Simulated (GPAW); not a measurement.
# TiAu (Pmma) in GPAW: notebook

One crystal, TiAu, is run at these levels: PBEsol; tasks: band structure.

Everything below comes from runs of GPAW 26.7.0. Logs are shortened: lines on timing, memory, paths and dates and some standing lists are left out, and cuts for length are marked. The log counts tension as positive stress, the text compression.

## 1. Starting point

The structure is orthorhombic, space group Pmma (No. 51). Conventional cell: a = 4.615 Å, b = 2.955 Å, c = 4.948 Å, α = 90.00°, β = 90.00°, γ = 90.00°. Au (site symmetry mm2) is surrounded by 8 Ti at 2.83 to 2.90 Å and 4 Au at 2.89 to 2.96 Å. Ti (site symmetry mm2) is surrounded by 8 Au at 2.83 to 2.90 Å and 4 Ti at 2.91 to 2.96 Å.

The cell is a database's computed one.

## 2. Band structure, PBEsol

Input file run.py:

```python
from ase import Atoms
from ase.dft.bandgap import bandgap
from ase.io import write
from ase.units import GPa
from gpaw import GPAW, PW, setup_paths

setup_paths.insert(0, '.')

atoms = Atoms(['Au', 'Au', 'Ti', 'Ti'],
              cell=[[4.61507137, 0.0, 0.0],
                    [0.0, 2.9551944, 0.0],
                    [0.0, 0.0, 4.947513]],
              scaled_positions=[[0.75, 0.5, 0.67588952],
                                [0.25, 0.5, 0.32411048],
                                [0.75, 0.0, 0.17980949],
                                [0.25, 0.0, 0.82019051]],
              pbc=True)

calc = GPAW(mode=PW(600),
            xc='PBEsol',
            kpts={'size': (6, 9, 6), 'gamma': True},
            occupations={'name': 'fermi-dirac', 'width': 0.05},
            nbands=43,
            convergence={'density': 1e-05, 'energy': 1e-05},
            maxiter=150,
            txt='gpaw.txt')
atoms.calc = calc
energy = atoms.get_potential_energy()
forces = atoms.get_forces()
stress = atoms.get_stress()
calc.write('gs.gpw')
write('result.traj', atoms)
print(f'Energy: {energy:.6f} eV')
print('Forces (eV/A):')
print(forces.round(4))
print('Stress (GPa):', (stress / GPa).round(3))
print('Fermi level:', round(calc.get_fermi_level(), 4), 'eV')
print(f'Gap: {bandgap(calc)[0]:.4f} eV, direct: {bandgap(calc, direct=True)[0]:.4f} eV')

path = atoms.cell.bandpath('GXSYGZURTZ,YT,UX,SR', npoints=100, eps=1e-4)
bs_calc = calc.fixed_density(kpts=path, symmetry='off', nbands=61,
                             convergence={'bands': 'CBM+6.0', 'eigenstates': 1e-6}, txt='bands.txt')
bs = bs_calc.band_structure()
bs.write('bs.json')
print(f'Gap on the path: {bandgap(bs_calc)[0]:.4f} eV')
```

Potentials or basis: PAW data sets generated in the run's folder for this functional, pw.

On the command line:

```console
gpaw-setup -f PBEsol Au Ti
OMP_NUM_THREADS=1 python run.py
```

gpaw.txt:

```text
__  _  _
 | _ |_)|_||  |
 |__||  | ||/\| - 26.7.0

Input parameters:
  mode=PW(ecut=600.0),
  convergence={'density': 1e-05, 'energy': 1e-05},
  kpts=MonkhorstPack(size=(6, 9, 6), gamma=True),
  maxiter=150,
  nbands=43,
  occupations=Occupations(name='fermi-dirac', width=0.05),
  xc=XC(name='PBEsol')

Diagonalizing LCAO Hamiltonian
Converting LCAO to pw mode
   .----------.
  /|          |
 * |          |
 | |Ti    Au  |
 | |          |
 | | Au       |
 | .----------.
 |/      Ti  /
 *----------*

Atoms  # Å, Bohr magnetons
|   | symbol |        x |        y |        z |    initial magnetic moments |
|---|--------|----------|----------|----------|-----------------------------|
| 0 |     Au | 3.461304 | 1.477597 | 3.343972 | ( 0.0000,  0.0000,  0.0000) |
| 1 |     Au | 1.153768 | 1.477597 | 1.603541 | ( 0.0000,  0.0000,  0.0000) |
| 2 |     Ti | 3.461304 | 0.000000 | 0.889610 | ( 0.0000,  0.0000,  0.0000) |
| 3 |     Ti | 1.153768 | 0.000000 | 4.057903 | ( 0.0000,  0.0000,  0.0000) |

Unit cell  # Å
| periodic |        x |        y |        z |  lengths |    angles |
|----------|----------|----------|----------|----------|-----------|
|      yes | 4.615071 | 0.000000 | 0.000000 | 4.615071 | 90.000000 |
|      yes | 0.000000 | 2.955194 | 0.000000 | 2.955194 | 90.000000 |
|      yes | 0.000000 | 0.000000 | 4.947513 | 4.947513 | 90.000000 |

Number of symmetries: 4
Symmetry operations  # r_c * U_cc + t_c -> r_c
|   | kind |            matrix            |
|---|------|------------------------------|
| 0 |  E   |  1, 0, 0,  0, 1, 0,  0, 0, 1 |
| 1 |  σ   |  1, 0, 0,  0,-1, 0,  0, 0, 1 |
| 2 |  C2  | -1, 0, 0,  0, 1, 0,  0, 0,-1 |
| 3 |  i   | -1, 0, 0,  0,-1, 0,  0, 0,-1 |

BZ-sampling:
  Number of BZ points: 324
  Number of IBZ points: 100

  Monkhorst-Pack size: [6, 9, 6]
  Monkhorst-Pack shift: [0.08333333333333333, 0.0, 0.08333333333333333]

K-points  # in reciprocal-cell coordinates
|     |                                coordinates |     weight |
|-----|--------------------------------------------|------------|
|   0 | (  0.00000000,   0.00000000,   0.00000000) | 0.00308642 |
|   1 | (  0.00000000,   0.00000000,   0.16666667) | 0.00617284 |
|   2 | (  0.00000000,   0.00000000,   0.33333333) | 0.00617284 |
|   3 | (  0.00000000,   0.00000000,   0.50000000) | 0.00308642 |
|   4 | (  0.00000000,   0.11111111,   0.00000000) | 0.00617284 |
|   5 | (  0.00000000,   0.11111111,   0.16666667) | 0.01234568 |
|   6 | (  0.00000000,   0.11111111,   0.33333333) | 0.01234568 |
|   7 | (  0.00000000,   0.11111111,   0.50000000) | 0.00617284 |
|   8 | (  0.00000000,   0.22222222,   0.00000000) | 0.00617284 |
|   9 | (  0.00000000,   0.22222222,   0.16666667) | 0.01234568 |
| ... |                                            |            |
|  99 | (  0.50000000,   0.44444444,   0.50000000) | 0.00617284 |

Plane wave coefficients: 2268
Cutoff: 600.0 eV

Spin-components: 1 (collinear spins)
Bands:           43
Projectors:      24
Spin-degeneracy: 2
Datatype:        complex128

Parallelization:
  kpt:    1
  domain: 1
  band:   1

Density:
  Valence electrons: 46.0
  Components: 1
  Grid points: [27 18 28]
  Charge: 0.0  # |e|

Potential:
  Grid points: [27 18 28]

species:
  Au:
    name:    Gold
    Z:       79.0
    valence: 11
    core:    68
    charge:  0.0  # [|e|]
    compensation charges:
      type: gauss
      rc: 0.42  # [Å]
      lmax: 2
    cutoffs:
      filter: 2.33  # [Å]
      core: 2.81  # [Å]
    projectors
    | kind |    occ | energy [eV] | rcut [Å] |
    |------|--------|-------------|----------|
    |   6s |  1.000 |      -5.766 |    1.323 |
    |   6p |  0.000 |      -0.708 |    1.323 |
    |   5d | 10.000 |      -6.915 |    1.323 |
    |    s |        |      21.446 |    1.323 |
    |    p |        |      26.504 |    1.323 |
    |    d |        |      20.296 |    1.323 |

    Using partial waves for Au as LCAO basis

  Ti:
    name:    Titanium
    Z:       22.0
    valence: 12
    core:    10
    charge:  0.0  # [|e|]
    compensation charges:
      type: gauss
      rc: 0.38  # [Å]
      lmax: 2
    cutoffs:
      filter: 2.23  # [Å]
      core: 1.02  # [Å]
    projectors
    | kind |    occ | energy [eV] | rcut [Å] |
    |------|--------|-------------|----------|
    |   3s |  2.000 |     -62.441 |    1.270 |
    |   4s |  2.000 |      -4.477 |    1.270 |
    |   3p |  6.000 |     -38.776 |    1.058 |
    |   4p |  0.000 |      -1.449 |    1.058 |
    |   3d |  2.000 |      -4.275 |    1.058 |
    |    d |        |      22.937 |    1.058 |

    Using partial waves for Ti as LCAO basis

Reference energy: -1079306.806740  # eV

eigensolver:
  PPCG
  Converge bands: occupied
  niter=2

density mixing:
  MSR1-Mixer
  Pratt-step length: 0.05
  Maximum mixing coefficient: 0.75
  Old densities: 10
  SVD Regularization: 0.005
  Good broyden scale: 1.0
  Trust region scale: 1.0
  Backstep threshold: 4.0
  History deletion threshold: 6.0
  Fourier metric: weight=20.0, sigma=0.015

occupation numbers:
  Fermi-Dirac:
    width: 0.0500  # eV

poisson solver:
  ecut: 4800.0  # eV

xc functional:
  name: PBEsol with 2 nearest neighbor stencil

convergence criteria:
- Maximum integral of absolute [dens]ity change: 1e-05 electrons / valence electron
- Maximum [total energy] change in last 3 cyles: 1e-05 eV / valence electron
- Maximum integral of absolute [eigenst]ate change: 4e-08 eV^2 / valence electron
maximum number of iterations: 150

SCF iterations
|iter     | |      energy | eigst |  dens |
|---------|-|-------------|-------|-------|
|iter:   1| |  -28.301796 | +0.08 |       |
|iter:   2| |  -26.126352 | -1.80 | -0.87 |
|iter:   3| |  -24.161669 | -1.58 | -1.03 |
|iter:   4| |  -23.683391 | -1.83 | -1.35 |
|iter:   5| |  -23.664582 | -3.61 | -1.95 |
|iter:   6| |  -23.652585 | -3.22 | -2.17 |
|iter:   7| |  -23.652626 | -4.75 | -3.13 |
|iter:   8| |  -23.652655c| -5.53 | -3.59 |
|iter:   9| |  -23.652656c| -6.37 | -4.09 |
|iter:  10| |  -23.652656c| -7.65c| -4.48 |
|iter:  11| |  -23.652656c| -8.01c| -4.77 |
|iter:  12| |  -23.652656c| -8.50c| -5.19c|

Converged in 12 steps
Energy contributions relative to reference atoms: (reference = -1079306.806740)

Energy contributions:
  Kinetic:         -33.309135
  Coulomb:          26.411700
  Zero:              0.468450
  External:          0.000000
  Xc:              -17.198272
  Entropy:          -0.050799
  Spinorbit:         0.000000
  ----------------------------
  Free energy:     -23.678056
  Extrapolated:    -23.652656

dipole moment: (-0.000025, -18.842269, -0.000027)  # |e|*Ang

Fermi level: 9.669
Eigenvalues  # (at kpt = [0.000, 0.000, 0.000])
| band index |      eig [eV] | occ [0-2] |
|------------|---------------|-----------|
|          0 |       -47.279 |     2.000 |
|        ... |               |           |
|         15 |         5.237 |     2.000 |
|         16 |         5.666 |     2.000 |
|         17 |         5.770 |     2.000 |
|         18 |         5.865 |     2.000 |
|         19 |         6.825 |     2.000 |
|         20 |         8.387 |     2.000 |
[... 8 lines left out ...]
|         29 |        12.120 |     0.000 |
|         30 |        12.493 |     0.000 |
|        ... |               |           |
|         42 |        27.167 |     0.000 |

No gap
No difference between direct/indirect transitions

Forces  # eV/Ang
|        x |       y |        z |
|----------|---------|----------|
| -0.00003 | 0.00000 |  0.17431 |  # Au   0
|  0.00003 | 0.00000 | -0.17431 |  # Au   1
| -0.00003 | 0.00000 |  0.32090 |  # Ti   2
|  0.00003 | 0.00000 | -0.32090 |  # Ti   3

Stress tensor  # eV/Ang^3
|        x |        y |        z |
|----------|----------|----------|
| 0.024980 | 0.000000 | 0.000000 |
| 0.000000 | 0.044627 | 0.000000 |
| 0.000000 | 0.000000 | 0.026484 |

# Writing to gs.gpw (mode='')
```

Run time: 2.9 min. Hardware: 1 thread of Intel Xeon 6975P-C (Granite Rapids), shared host; peak memory 0.68 GiB.

What came out:

* Free energy: -23.6781 eV
* Pressure: -5.1 GPa
* Largest force: 0.321 eV/Å
* Band gap along the path: none (metal or under the smearing width)

Forces in eV/Å, atoms in the order of the input:
```
Au   0.000  0.000  0.174
Au   0.000  0.000 -0.174
Ti   0.000  0.000  0.321
Ti   0.000  0.000 -0.321
```

Levels at the corners of the path, in eV from the Fermi level:
```csv
point,band 21,band 22,band 23,band 24,band 25,band 26,band 27,band 28
Γ,-1.28,-0.39,-0.24,0.02,0.03,1.73,1.94,2.02
X,-1.28,-1.05,-1.02,-0.07,-0.05,1.01,1.84,2.40
S,-1.32,-1.32,-0.88,-0.88,0.45,0.45,2.31,2.31
Y,-0.57,-0.57,0.14,0.14,0.47,0.47,1.66,1.66
Γ,-1.28,-0.39,-0.24,0.02,0.03,1.73,1.94,2.02
Z,-1.30,-0.61,-0.45,-0.24,-0.14,0.97,1.52,1.67
U,-1.17,-0.71,-0.20,0.16,0.35,2.04,2.23,2.34
R,-0.10,-0.10,-0.01,-0.01,0.70,0.70,2.01,2.01
T,-2.72,-2.72,-0.57,-0.57,0.64,0.64,1.25,1.25
Z,-1.30,-0.61,-0.45,-0.24,-0.14,0.97,1.52,1.67
Y,-0.57,-0.57,0.14,0.14,0.47,0.47,1.66,1.66
T,-2.72,-2.72,-0.57,-0.57,0.64,0.64,1.25,1.25
U,-1.17,-0.71,-0.20,0.16,0.35,2.04,2.23,2.34
X,-1.28,-1.05,-1.02,-0.07,-0.05,1.01,1.84,2.40
S,-1.32,-1.32,-0.88,-0.88,0.45,0.45,2.31,2.31
R,-0.10,-0.10,-0.01,-0.01,0.70,0.70,2.01,2.01
```

Caveat: with these Cu and Au data sets, volumes or pressures lay over 1.5 % or 2 GPa off other programs in two to four cells of ten; spin-orbit coupling is left out, which moves the levels of the heavy elements.

## 3. Band structure, PBEsol, spin-orbit coupling, no magnetisation

run.py, as its differences from that of step 2:

```diff
@@ -1 +1,2 @@
+import numpy as np
 from ase import Atoms
@@ -5,2 +6,3 @@
 from gpaw import GPAW, PW, setup_paths
+from gpaw.spinorbit import soc_eigenstates
 
@@ -45 +47,7 @@
 print(f'Gap on the path: {bandgap(bs_calc)[0]:.4f} eV')
+
+soc = soc_eigenstates(bs_calc, theta=90, phi=0)
+np.savetxt('soc_bands.dat', soc.eigenvalues(), fmt='%.4f')
+mesh = soc_eigenstates('gs.gpw', theta=90, phi=0)
+np.savetxt('soc_mesh.dat', mesh.eigenvalues(), fmt='%.4f')
+print('Fermi level with spin-orbit coupling:', round(mesh.fermi_level, 4), 'eV')
```

Potentials or basis: PAW data sets generated in the run's folder for this functional, pw.

On the command line:

```console
gpaw-setup -f PBEsol Au Ti
OMP_NUM_THREADS=1 python run.py
```

It took 3 min on 1 thread of Intel Xeon 6975P-C (Granite Rapids), shared host; peak memory 0.84 GiB.

It converged, with:

| Item | Value |
| --- | --- |
| Free energy | -23.6781 eV |
| Pressure | -5.1 GPa |
| Largest force | 0.321 eV/Å |
| Band gap along the path | none (metal or under the smearing width) |

Forces on the atoms (eV/Å):
```
Au   0.000  0.000  0.174
Au   0.000  0.000 -0.174
Ti   0.000  0.000  0.321
Ti   0.000  0.000 -0.321
```

Stress tensor (GPa, compression positive):
```
-4.00  0.00  0.00
 0.00 -7.15  0.00
 0.00  0.00 -4.24
```

Levels at the corners of the path, in eV from the Fermi level:
| point | band 42 | band 43 | band 44 | band 45 | band 46 | band 47 | band 48 | band 49 | band 50 | band 51 |
| --- | --- | --- | --- | --- | --- | --- | --- | --- | --- | --- |
| Γ | -1.46 | -0.35 | -0.35 | -0.21 | -0.21 | 0.02 | 0.02 | 0.04 | 0.04 | 1.70 |
| X | -1.22 | -1.04 | -1.04 | -0.80 | -0.80 | -0.09 | -0.09 | -0.04 | -0.04 | 1.00 |
| S | -1.29 | -1.29 | -1.29 | -0.80 | -0.80 | -0.80 | -0.80 | 0.45 | 0.45 | 0.45 |
| Y | -0.59 | -0.59 | -0.59 | 0.06 | 0.06 | 0.07 | 0.07 | 0.49 | 0.49 | 0.49 |
| Γ | -1.46 | -0.35 | -0.35 | -0.21 | -0.21 | 0.02 | 0.02 | 0.04 | 0.04 | 1.70 |
| Z | -1.40 | -0.59 | -0.59 | -0.45 | -0.45 | -0.23 | -0.23 | -0.15 | -0.15 | 0.94 |
| U | -1.14 | -0.84 | -0.84 | -0.16 | -0.16 | 0.14 | 0.14 | 0.36 | 0.36 | 2.04 |
| R | -0.54 | -0.54 | -0.54 | 0.32 | 0.32 | 0.32 | 0.32 | 0.71 | 0.71 | 0.71 |
| T | -2.62 | -2.62 | -2.62 | -0.59 | -0.59 | -0.59 | -0.59 | 0.63 | 0.63 | 0.63 |
| Z | -1.40 | -0.59 | -0.59 | -0.45 | -0.45 | -0.23 | -0.23 | -0.15 | -0.15 | 0.94 |
| Y | -0.59 | -0.59 | -0.59 | 0.06 | 0.06 | 0.07 | 0.07 | 0.49 | 0.49 | 0.49 |
| T | -2.62 | -2.62 | -2.62 | -0.59 | -0.59 | -0.59 | -0.59 | 0.63 | 0.63 | 0.63 |
| U | -1.14 | -0.84 | -0.84 | -0.16 | -0.16 | 0.14 | 0.14 | 0.36 | 0.36 | 2.04 |
| X | -1.22 | -1.04 | -1.04 | -0.80 | -0.80 | -0.09 | -0.09 | -0.04 | -0.04 | 1.00 |
| S | -1.29 | -1.29 | -1.29 | -0.80 | -0.80 | -0.80 | -0.80 | 0.45 | 0.45 | 0.45 |
| R | -0.54 | -0.54 | -0.54 | 0.32 | 0.32 | 0.32 | 0.32 | 0.71 | 0.71 | 0.71 |

Caveat: with these Cu and Au data sets, volumes or pressures lay over 1.5 % or 2 GPa off other programs in two to four cells of ten; spin-orbit coupling was added after a scalar SCF, so levels and gaps hold it while energy, forces, pressure and moments don't; this program's spin-orbit splittings come out too wide for heavy elements.
